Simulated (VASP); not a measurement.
The system is AlH3.

```
CELL_PARAMETERS angstrom
4.26259 0.00000 0.00000
-2.13130 3.69151 0.00000
-2.13130 1.23050 3.77956
ATOMIC_POSITIONS crystal
Al 0.00000 0.00000 0.00000
Al 0.50000 0.50000 0.50000
H 0.88000 0.75000 0.75000
H 0.25000 0.38000 0.75000
H 0.62000 0.12000 0.75000
H 0.12000 0.25000 0.25000
H 0.75000 0.62000 0.25000
H 0.38000 0.88000 0.25000
```

Base run:

- Program: VASP 6.6.1
- Functional: PBE
- Potentials or basis: VASP PAW PBE potentials, release 64 (Al, H)
- Cutoff: 520 eV
- k mesh: 5 × 5 × 5
- Occupations: gaussian, width 0.0136 eV
- Spin: no spin polarisation

Its results: band gap on the k mesh 3.18 eV, indirect (least direct gap 3.29 eV); pressure 12.2 GPa; largest force 0.360 eV/Å.

Q: The run is repeated on the same cell with these changes: k mesh from 5 × 5 × 5 to 5 × 5 × 5, shifted. What comes out?

A: Band gap on the k mesh 3.46 eV, indirect (least direct gap 3.59 eV); pressure 12.2 GPa; largest force 0.360 eV/Å.

Caveats: an odd mesh through Γ misses points on the zone boundary, where band edges often lie (some runs).

Of two timed runs behind this (PBE single point; inputs of 8 atoms), the shorter needed 20 s of wall time and the longer 46 s, on one MPI rank of Intel Xeon Platinum 8259CL (Skylake/Cascade Lake). Launch command: `mpirun -np 1 vasp_std > vasp.out`. The hosts were shared, so the times are rough.
